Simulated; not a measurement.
Here are 8 structures of SiO2, each relaxed with r2SCAN (a PAW code). Computed values for non-magnetic cells; some structures come from databases, others from prototypes and may be hypothetical.

- anatase: it is tetragonal, I4_1/amd (No. 141); conventional cell a = 3.490 Å, c = 8.406 Å, 8.53 Å³ an atom. Si is surrounded by 6 O at 1.76–1.78 Å; O is surrounded by 3 Si at 1.76–1.78 Å.
- rutile: space group P4_2/mnm (No. 136), tetragonal; a = 4.185 Å, c = 2.669 Å in the conventional setting, 7.79 Å³ an atom. Around Si lie 6 O at 1.76–1.81 Å; around O lie 3 Si at 1.76–1.81 Å.
- published P3_221 (9 atoms): it is trigonal, P3_221 (No. 154); a = 4.920 Å, c = 5.415 Å in the conventional setting, 12.61 Å³ an atom. Around Si lie 4 O at 1.61–1.62 Å; around O lie 2 Si at 1.61–1.62 Å.
- database I-42d (6 atoms): space group I-42d (No. 122), tetragonal; a = 4.944 Å, c = 7.316 Å in the conventional setting, 14.90 Å³ an atom. Si has 4 O at 1.61 Å; O has 2 Si at 1.61 Å.
- database P4_32_12 (12 atoms): the symmetry is P4_32_12 (No. 96, tetragonal); a = 4.979 Å, c = 6.915 Å in the conventional setting, 14.29 Å³ an atom. Si has 4 O at 1.61 Å; O has 2 Si at 1.61 Å.
- database Ima2 (12 atoms): the symmetry is Ima2 (No. 46, orthorhombic); a = 9.837 Å, b = 8.545 Å, c = 5.104 Å in the conventional setting, 17.88 Å³ an atom. Si has 4 O at 1.60–1.62 Å; O has 2 Si at 1.61–1.62 Å; O has 2 Si at 1.62 Å; O has 2 Si at 1.60 Å.
- database I2_12_12_1 (12 atoms): the symmetry is I2_12_12_1 (No. 24, orthorhombic); conventional cell a = 4.188 Å, b = 4.546 Å, c = 15.412 Å, 12.23 Å³ an atom. Si has 4 O at 1.62–1.64 Å; Si has 4 O at 1.63–1.65 Å; O has 2 Si at 1.63–1.64 Å; O has 2 Si at 1.62 Å; O has 2 Si at 1.65 Å.
- published P4_12_12 (12 atoms): space group P4_12_12 (No. 92), tetragonal; a = 4.979 Å, c = 6.915 Å in the conventional setting, 14.29 Å³ an atom. Si is surrounded by 4 O at 1.61 Å; O is surrounded by 2 Si at 1.61 Å.

(1) Which is lowest in energy with r2SCAN, and by how much?

(2) Does the order change among the functionals that relaxed these cells?

(3) What gaps does HSE06 give on these cells?

(4) What gaps does PBE give on these cells?

## Answers

(1) Among these cells the lowest with r2SCAN is published P3_221 (9 atoms), 6 meV an atom below the next, database I-42d (6 atoms). Other structures, not computed here, could lie lower. In meV an atom: published P3_221 (9 atoms), 0; database I-42d (6 atoms), 6; database P4_32_12 (12 atoms), 7; published P4_12_12 (12 atoms), 7; database Ima2 (12 atoms), 17; rutile, 143; database I2_12_12_1 (12 atoms), 171; anatase, 213.

(2) Yes. PBE puts database I-42d (6 atoms) lowest instead. PBE: anatase 244, rutile 198, published P3_221 (9 atoms) 10, database I-42d (6 atoms) 0, database P4_32_12 (12 atoms) 3, database Ima2 (12 atoms) 8, database I2_12_12_1 (12 atoms) 171, published P4_12_12 (12 atoms) 3 meV an atom.

(3) anatase: 8.37 i ((-0.005, -0.005, 0.432) → Γ); rutile: 7.66 d (Γ); published P3_221 (9 atoms): 7.78 i (K → Γ); database I-42d (6 atoms): 7.72 d (Γ); database P4_32_12 (12 atoms): 7.51 d (Γ); database Ima2 (12 atoms): 7.45 i ((0.188, 0.448, -0.448) → Γ); database I2_12_12_1 (12 atoms): 7.35 i ((0.010, -0.021, 0.427) → Γ); published P4_12_12 (12 atoms): 7.51 d (Γ) (eV; d direct, i indirect).

(4) anatase: 6.31 i (Γ–X (0.90) → Γ); rutile: 5.56 d (Γ); published P3_221 (9 atoms): 5.95 i (K → Γ); database I-42d (6 atoms): 5.94 d (Γ); database P4_32_12 (12 atoms): 5.73 d (Γ); published P4_12_12 (12 atoms): 5.73 d (Γ) (eV; d direct, i indirect).

Where an edge lies off the special points, it is a point of the mesh or the k point where a search put PBE's edge or least direct gap, reused for the other functionals, whose own edges may lie a little apart.

Coordinates of k points refer to the reciprocal vectors of the primitive cell of the runs.

The meshes of the hybrids are coarse, so their gaps aren't converged to the digits shown.

Timing: 57 timed runs behind this (inputs of 6 to 12 atoms) needed 1.8 s to 4.2 min of wall time each (median 29 s), on 2 to 4 threads of various AMD EPYC, Arm Neoverse and Intel Xeon processors, plus one NVIDIA H100 GPU for 22 of the runs. For example: PBE band structure (9 runs), 1.8 to 94 s each on 2 to 4 threads, plus one NVIDIA H100 GPU for 3 of the runs; r2SCAN single point (8 runs), 2.9 to 58 s each on 2 to 4 threads, plus one NVIDIA H100 GPU for 3 of the runs; r2SCAN relaxation (9 runs), 15 s to 2.4 min each on 2 to 4 threads, plus one NVIDIA H100 GPU for 3 of the runs; PBE relaxation (9 runs), 11 s to 3.2 min each on 2 to 4 threads, plus one NVIDIA H100 GPU for 3 of the runs; HSE06 single point (8 runs), 24 s to 4.2 min each on 2 to 4 threads, plus one NVIDIA H100 GPU for 5 of the runs. Each time covers all that its run computed. The hosts were shared, and the program was a development build.
